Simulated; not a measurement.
**Local coordination and C_Q of 11B**

All values are calculated (DFT, PBE, plane waves and PAW, scalar-relativistic, 420 eV cutoff), not measured. Q = 40.59 mb (Pyykkö 2018), I = 3/2. The cells come from the Materials Project (computed, not necessarily observed phases), with the atoms as given or relaxed (PBE, cell held). Calculated pressures reach 3 GPa in size and forces 0.2 eV/Å in them. Spin–orbit coupling is left out. At most two sites a crystal are listed; metals, magnetic cells and gradients under 0.03 × 10²¹ V/m² (0.12 where the gap is under 1 eV) that symmetry doesn't force to zero are left out, and those under about 0.1 are uncertain even in sign.

| crystal | space group | first shell of B | C_Q (MHz) | η |
| --- | --- | --- | --- | --- |
| Li3BN2 | I4_1/amd | 2 N at 1.35 Å, angle 176°; also 11 Li at 2.36–3.32 Å | -3.27 | 0.02 |
| Al3BC3 | P6_3cm | 2 C at 1.43–1.44 Å, angle 180°; also 6 Al at 2.73–2.81 Å | -4.05 | 0.00 |
| Al3BC3 | P6_3cm | 2 C at 1.42–1.44 Å, angle 180°; also 6 Al at 2.72–2.82 Å | -4.06 | 0.00 |
| MgGaBO4 | Pnma | 3 O at 1.34–1.42 Å | 2.62 | 0.35 |
| LiBH4 | Pnma | 4 H at 1.22 Å | -0.186 | 0.01 |
| MgB2H8 | P4_2nm | 4 H at 1.21–1.23 Å | 0.398 | 0.80 |
| KB6H6 | Fm-3 | 1 H at 1.20 Å, 5 B at 1.77–1.78 Å | -0.740 | 0.10 |

By the number of first neighbours, |C_Q| spans 3.3 to 4.1 MHz with 2, 0.19 to 0.40 MHz with 4.

Run times: 6 timed runs behind this (inputs of 22 to 42 atoms) took 17 s to 2 min of wall time each (median 42 s), on one thread of Arm Neoverse V1 or Arm Neoverse V2. Launch command: `dft run input.yaml --threads 1 --pin off --max-ram 2560MiB --backend cpu --events-out ev --progress --plain --runs-dir out`. The hosts were shared with other jobs. The program was a development build.
